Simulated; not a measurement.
Crystal: CdO2.

```
Cd O
1.0
     3.47623    0.00000    0.00000
    -1.73811    3.01050    0.00000
     0.00000    0.00000    4.14808
Cd O
1 2
Direct
  0.00000 0.00000 0.00000
  0.33333 0.66667 0.24422
  0.66667 0.33333 0.75578
```

The cell comes from a database or a generator and needn't be the stable form of this composition.

```yaml
Program: an electronic-structure code
Task: relaxation of cell and atoms
Functional: HSE06
Potentials_or_basis: built-in PAW
Cutoff: "420 eV (not typed: the program's choice for these potentials)"
k_mesh: 6 × 6 × 4
Occupations: fermi-dirac, width 0.05 eV
Spin: no spin polarisation
```

At the start: volume 14.47 Å³/atom.

Problem. How do energy, volume and symmetry change on relaxing?

Solution. It ends after 9 steps and the volume is 11.95 Å³/atom (-17.4 %); space group P-3m1 (No. 164, to 0.05 Å).

The path:
| step | energy change (eV) | largest force (eV/Å) | volume (Å³) |
| --- | --- | --- | --- |
| 1 | 0.0000 | 0.0073 | 43.41 |
| 2 | -0.1968 | 0.1124 | 39.17 |
| 3 | -0.2737 | 0.0005 | 36.32 |
| 4 | -0.2790 | 0.0257 | 35.86 |
| 5 | -0.2786 | 0.0176 | 36.06 |
| 6 | -0.2787 | 0.0001 | 36.06 |
| 7 | -0.2671 | 0.0009 | 36.06 |
| 8 | -0.2681 | 0.0006 | 35.86 |
| 9 | -0.2674 | 0.0005 | 35.86 |

Final structure:
```yaml
crystal:
  lattice:
    - [3.36526, 0.00000, 0.00000]
    - [-1.68263, 2.91440, 0.00000]
    - [0.00000, 0.00000, 3.65621]
  atoms:
    - { symbol: Cd, position: [0.00000, 0.00000, 0.00000] }
    - { symbol: O, position: [0.33333, 0.66667, 0.28255] }
    - { symbol: O, position: [0.66667, 0.33333, 0.71745] }
```

Caveat: the k mesh is coarse (spacing up to 0.38 Å⁻¹), so the values aren't converged, least of all with exact exchange; the volume moved by over 15 %; the plane-wave basis is chosen anew once the cell has moved, so the energies of steps on either side of that aren't comparable; the pressure holds a Pulay correction of +0.6 GPa for the finite cutoff; the PAW data sets come from PBE, with cores solved anew for the run's functional, which leaves a small shift of forces and pressure.

The HSE06 cell relaxation behind this (3 atoms in its input) took 2 min (wall time) on one NVIDIA H100 GPU, with 2 threads of AMD EPYC 7R13 (Zen 3). The host was shared, and the program was a development build.
